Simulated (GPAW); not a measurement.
Runs of GPAW 26.7.0 on InAs. The structure is hexagonal, space group P6_3mc (No. 186). The conventional cell has a = 4.311 Å, b = 4.311 Å, c = 7.089 Å, α = 90.00°, β = 90.00°, γ = 120.00°. In (site symmetry 3m) is surrounded by 4 As at 2.64 to 2.65 Å. Around As (site symmetry 3m) lie 4 In at 2.64 to 2.65 Å. Measurements of this composition are mostly on another form, of space group No. 216.

```tsv
task	level	potentials or basis	spin	cell	k mesh	cutoff (eV)	maxiter	band path	band points	spin axis theta (degrees)	spin axis phi (degrees)	gap on the mesh (eV)	pressure (GPa)	largest force (eV/Å)
single point	PBE	GPAW PAW data sets (gpaw-data 1.2.1), pw	off	atoms moved at random, drawn with an rms of 0.05 Å	7 × 7 × 4	600	150	-	-	-	-	0.05	1.8	0.50
band structure	AM05	PAW data sets generated in the run's folder for this functional, pw	SOC, no magnetisation	as given	5 × 5 × 3	600	150	GMKGALHA,LM,KH	80	90	45	0.06	-0.4	0.01
relaxation of cell and atoms	AM05	PAW data sets generated in the run's folder for this functional, pw	off	relaxed to 1 GPa	5 × 5 × 3	600	150	-	-	-	-	none	1.0	-
band structure	PBE	GPAW PAW data sets (gpaw-data 1.2.1), pw	SOC, no magnetisation	as given	5 × 5 × 3	600	150	GMKGALHA,LM,KH	60	90	45	0.06	1.8	0.02
relaxation of cell and atoms	BLYP	PAW data sets generated in the run's folder for this functional, pw	off	relaxed to -1 GPa	5 × 5 × 3	600	150	-	-	-	-	none	-1.0	-
relaxation of cell and atoms	OLYP	PAW data sets generated in the run's folder for this functional, pw	off	relaxed	5 × 5 × 3	600	150	-	-	-	-	none	0.0	-
single point	PBE	GPAW PAW data sets (gpaw-data 1.2.1), pw	off	as given	6 × 6 × 3	500	80	-	-	-	-	none	(a)	0.02
```

Alike in all rows: smearing fermi-dirac 0.05 eV.

Q: Estimate the missing entries.

A: (a) 1.4.

Caveats: this crystal is a semiconductor, whose small gap the functional closes, so the metal is an error of the method (some runs); the real-space grid changes only in steps as the cell moves (some runs); spin-orbit coupling was added after a scalar SCF, so levels and gaps hold it while energy, forces, pressure and moments don't (some runs); this program's spin-orbit splittings come out too wide for heavy elements (some runs); spin-orbit coupling is left out, which moves the levels of the heavy elements (some runs); the cutoff is short for stress and forces, so pressures can be off by a GPa or more (some runs).

A k mesh can miss the band edges, and rows without SOC leave out spin-orbit coupling on As, In.

A gap of «none» marks a metal or a gap under the smearing width.

Wall times with 4 atoms in the input: PBE single point (2 runs), 32 s to 3.3 min each; PBE band structure, 2.3 min; AM05 band structure, 3 min; BLYP cell relaxation, 4.5 min; OLYP cell relaxation, 5.9 min; AM05 cell relaxation, 6 min. They ran on one thread of Arm Neoverse V1. This isn't a like-for-like benchmark. The hosts were shared with other jobs.
